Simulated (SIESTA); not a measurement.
Crystal: NdTe.

```xyz
2
Lattice="0.0000 3.1310 3.1310 3.1310 0.0000 3.1310 3.1310 3.1310 0.0000" Properties=species:S:1:pos:R:3 pbc="T T T"
Nd    0.0000    0.0000    0.0000
Te    3.1310    3.1310    3.1310
```

```yaml
Program: SIESTA 5.4.2
Task: single point
Functional: PBE
Potentials_or_basis: PseudoDojo 0.4 standard with PseudoDojo 3+ lanthanides (4f in the core) (PBE files)
Basis: DZP (energy shift 0.002 Ry; radii capped at 9.5 bohr)
Grid_cutoff: 800 Ry
Energy_shift: 0.002 Ry
k_mesh: 7 × 7 × 7
Occupations: fermi-dirac, width 0.05 eV
Spin: collinear spin, ferromagnetic start
Starting_moments: "[3.0, 0.0] μB"
```

On this cell: pressure 3.7 GPa; largest force zero by symmetry; net moment 0.00 μB per cell; band gap on the k mesh none (metal or under the smearing width).

The same run follows on a disturbed copy (atoms moved at random, drawn with an rms of 0.05 Å):

```xyz
2
Lattice="0.0000 3.1310 3.1310 3.1310 0.0000 3.1310 3.1310 3.1310 0.0000" Properties=species:S:1:pos:R:3 pbc="T T T"
Nd   -0.0284   -0.0109    0.0213
Te    3.1389    3.1462    3.1316
```

Q: What changes?

A: The energy (extrapolated to zero smearing) moves by +4.1 meV/atom; pressure 3.7 GPa; largest force 0.325 eV/Å; net moment 0.00 μB per cell; band gap on the k mesh none (metal or under the smearing width).

Forces in eV/Å, atoms in the order of the input:
```
Nd   0.238  0.173 -0.138
Te  -0.238 -0.173  0.138
```

Caveats: the magnetic or orbital state may not be the lowest; semicore shells carry a single zeta, which can move pressures by several GPa and volumes by a few percent; spin-orbit coupling is left out, which moves the levels of the heavy elements; the 4f electrons are frozen in the core as for a trivalent ion, so they carry no moment and show no levels; the basis of atomic orbitals isn't converged, which shifts pressures, moduli and gaps.

Of two timed runs behind this (PBE single point; inputs of 2 atoms), the shorter took 2 min of wall time and the longer 2.1 min, on one thread of Arm Neoverse V1. Launch command: `siesta < NdTe.fdf > NdTe.out 2>&1`. The hosts were shared with other jobs, which can slow a run.
